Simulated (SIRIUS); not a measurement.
# Mo2N: single point with PBE

The system is Mo2N.

```xyz
6
Lattice="-2.1000 2.1000 4.0000 2.1000 -2.1000 4.0000 2.1000 2.1000 -4.0000" Properties=species:S:1:pos:R:3 pbc="T T T"
Mo    0.0000    0.0000    5.9360
Mo    2.1000    0.0000    3.9360
Mo    2.1000    0.0000    0.0640
Mo    0.0000    0.0000    2.0640
N     0.0000    2.1000    2.0000
N     0.0000    0.0000    0.0000
```

```yaml
Program: SIRIUS 7.10.0
Task: single point
Functional: PBE
Potentials_or_basis: PseudoDojo 0.4.1 PBE standard (scalar relativistic)
Cutoff: 1152 eV
Density_cutoff: 4606 eV
k_mesh: 9 × 9 × 9
Occupations: fermi-dirac, width 0.05 eV
Spin: no spin polarisation
```

The pressure is 11.1 GPa and the largest force is 0.407 eV/Å. The band gap on the k mesh is none (metal or under the smearing width).

Forces on the atoms (eV/Å):
```
Mo   0.000  0.000 -0.407
Mo   0.000  0.000 -0.407
Mo   0.000  0.000  0.407
Mo   0.000  0.000  0.407
N    0.000  0.000  0.000
N    0.000  0.000  0.000
```

Stress tensor (GPa, compression positive):
```
10.90  0.00  0.00
 0.00 10.90  0.00
 0.00  0.00 11.44
```

It took 13 min on 1 thread of Arm Neoverse V2, with other jobs on the host, peak memory 1.6 GiB.
